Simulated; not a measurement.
KCaF3: a sublattice moved along a line

These are results of DFT PBE, scalar-relativistic, plane waves, PAW, not measurements. The runs took a 420 eV cutoff, a Γ-centred 6×6×6 mesh and Gaussian smearing (0.05 eV). No spin polarisation. Energies are free energies at this smearing, counted from the undisturbed cell; pressure is positive in compression.

The starting cell (as given, not relaxed at this level; it stands at -0.2 GPa, and it needn't be the usual structure):

```
K Ca F
1.0
     4.48173    0.00000    0.00000
     0.00000    4.48173    0.00000
     0.00000    0.00000    4.48173
K Ca F
1 1 3
Direct
  0.50000 0.50000 0.50000
  0.00000 0.00000 0.00000
  0.00000 0.50000 0.00000
  0.00000 0.00000 0.50000
  0.50000 0.00000 0.00000
```

Every K atom is moved by x along the Cartesian unit vector (-0.707, 0.000, -0.707); the cell and all other atoms stay fixed.

```tsv
x (Å)	ΔE (meV/cell)	force along x on the moved atoms (eV/Å)	pressure (GPa)	gap on the mesh (eV)
-0.3000	15.3	0.12	?	?
-0.1500	3.3	0.05	-0.1	6.15
0.0000	0.0	0.00	-0.2	6.14
0.2250	7.9	-0.08	0.0	6.16
```

Task: Give the withheld values.

Result: pressure (GPa) at x (Å) = -0.3000: 0.1; gap on the mesh (eV) at x (Å) = -0.3000: 6.17.

Many cubic perovskites lower their energy by tilts or polar distortions; a scan of this one displacement doesn't rule them out.

Timing: 4 of the runs behind this (PBE single point; inputs of 5 atoms) took 2.7 to 9.7 s of wall time each, on one thread (processor not recorded). The program was a development build.
